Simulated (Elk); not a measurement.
The system is KF (Carobbiite).

```
CELL_PARAMETERS angstrom
0.00000 2.67185 2.67185
2.67185 0.00000 2.67185
2.67185 2.67185 0.00000
ATOMIC_POSITIONS crystal
K 0.00000 0.00000 0.00000
F 0.50000 0.50000 0.50000
```

Base run:

```yaml
Program: Elk 11.2.3 (patched build)
Functional: TB-mBJ
Potentials_or_basis: APW+lo
rgkmax: 8
k_mesh: 9 × 9 × 9
Occupations: fermi-dirac, width 0.05 eV
Spin: no spin polarisation
```

Its results: band gap on the k mesh 10.21 eV, direct.

**Question.** The run is repeated on the same cell with these changes: functional from TB-mBJ to LDA. What comes out?

**Answer.** Band gap on the k mesh 5.80 eV, direct.

Caveats: this is a model potential without an energy functional, so only levels have meaning (some runs).

Not every run made on this cell is shown here.

Wall-clock times with 2 atoms in the input: LDA band structure, 6.7 s; TB-mBJ band structure, 33 s. They ran on 4 threads of Arm Neoverse V1. This isn't a like-for-like benchmark. The hosts were shared, so the times are rough.
